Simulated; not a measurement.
Before relaxation, 1 GeH4 a cell, flat, over a bridge N-B site (BN, P6_3/mmc (No. 194), (0 0 1) face):

```xyz
41
Lattice="7.5193 0.0000 0.0000 -3.7597 6.5119 0.0000 0.0000 0.0000 23.6447" Properties=species:S:1:pos:R:3 pbc="T T T"
B     1.2532    0.7235    8.0000
B     0.0000    2.8942    8.0000
B    -1.2532    5.0648    8.0000
B     3.7597    0.7235    8.0000
B     2.5064    2.8942    8.0000
B     1.2532    5.0648    8.0000
B     6.2661    0.7235    8.0000
B     5.0129    2.8942    8.0000
B     3.7597    5.0648    8.0000
N     0.0000    1.4471    8.0000
N    -1.2532    3.6177    8.0000
N    -2.5064    5.7884    8.0000
N     2.5064    1.4471    8.0000
N     1.2532    3.6177    8.0000
N     0.0000    5.7884    8.0000
N     5.0129    1.4471    8.0000
N     3.7597    3.6177    8.0000
N     2.5064    5.7884    8.0000
B     0.0000    1.4471   11.3757
B    -1.2532    3.6177   11.3757
B    -2.5064    5.7884   11.3757
B     2.5064    1.4471   11.3757
B     1.2532    3.6177   11.3757
B     0.0000    5.7884   11.3757
B     5.0129    1.4471   11.3757
B     3.7597    3.6177   11.3757
B     2.5064    5.7884   11.3757
N     1.2532    0.7235   11.3781
N     0.0000    2.8942   11.3781
N    -1.2532    5.0648   11.3781
N     3.7597    0.7235   11.3781
N     2.5064    2.8942   11.3781
N     1.2532    5.0648   11.3781
N     6.2661    0.7235   11.3781
N     5.0129    2.8942   11.3781
N     3.7597    5.0648   11.3781
Ge    2.7497    0.2754   14.6713
H     1.6379    1.2272   14.1606
H     2.1141   -1.0612   15.1323
H     3.4871    0.9354   15.8644
H     3.7597    0.0000   13.5281
```

The calculation used an electronic-structure code, DFT PBE+D3(BJ), scalar-relativistic, plane waves, PAW. Settings: cutoff 420 eV, Γ-centred mesh 3×3×1 on the computed 41-atom cell, Gaussian smearing of 0.05 eV; no spin polarisation. A dipole correction removes the field between periodic images along c.

Atoms 1, 2, 3, 4, 5, 6, 7, 8, 9, 10, 11, 12, 13, 14, 15, 16, 17, 18 (counted from 1) are held. The cell is fixed. Force threshold 0.04 eV/Å.

```
step E − E_final (eV) largest force (eV/Å)
   1             0.218                 0.635
   2             0.089                 0.093
   3             0.057                 0.069
   4             0.039                 0.073
   5             0.036                 0.174
   6             0.026                 0.020
   7             0.026                 0.020
   8             0.026                 0.179
   9             0.023                 0.035
  10             0.020                 0.064
  11             0.019                 0.144
  12             0.015                 0.086
  13             0.013                 0.098
  14             0.008                 0.066
  15             0.010                 0.240
  16             0.006                 0.074
  17             0.005                 0.091
  18             0.004                 0.071
  19             0.003                 0.044
  20             0.002                 0.075
  21             0.001                 0.044
  22             0.001                 0.004
  23             0.000                 0.024
```

(1) What is the final structure?

The end is the local minimum or symmetric point that this start leads to.

## Answers

(1)
```
CELL_PARAMETERS angstrom
7.51931 0.00000 0.00000
-3.75966 6.51192 0.00000
0.00000 0.00000 23.64472
ATOMIC_POSITIONS crystal
B 0.22222 0.11111 0.33834
B 0.22222 0.44444 0.33834
B 0.22222 0.77778 0.33834
B 0.55556 0.11111 0.33834
B 0.55556 0.44444 0.33834
B 0.55556 0.77778 0.33834
B 0.88889 0.11111 0.33834
B 0.88889 0.44444 0.33834
B 0.88889 0.77778 0.33834
N 0.11111 0.22222 0.33834
N 0.11111 0.55556 0.33834
N 0.11111 0.88889 0.33834
N 0.44444 0.22222 0.33834
N 0.44444 0.55556 0.33834
N 0.44444 0.88889 0.33834
N 0.77778 0.22222 0.33834
N 0.77778 0.55556 0.33834
N 0.77778 0.88889 0.33834
B 0.10991 0.21912 0.48026
B 0.10991 0.55247 0.48017
B 0.10992 0.88580 0.47992
B 0.44323 0.21918 0.47981
B 0.44325 0.55247 0.48016
B 0.44323 0.88572 0.47968
B 0.77652 0.21910 0.48018
B 0.77657 0.55246 0.48026
B 0.77657 0.88580 0.48025
N 0.22102 0.10803 0.47992
N 0.22102 0.44135 0.48037
N 0.22103 0.77466 0.47973
N 0.55426 0.10796 0.47973
N 0.55435 0.44135 0.48015
N 0.55436 0.77468 0.48006
N 0.88766 0.10803 0.48043
N 0.88767 0.44132 0.48041
N 0.88772 0.77470 0.48033
Ge 0.39565 0.01858 0.63067
H 0.48799 0.24108 0.60997
H 0.17555 0.89002 0.60824
H 0.39196 0.01459 0.69557
H 0.52630 0.92782 0.60910
```

Cost: 1 run of about 39 core-minutes, on Arm Neoverse V2 (shared hosts).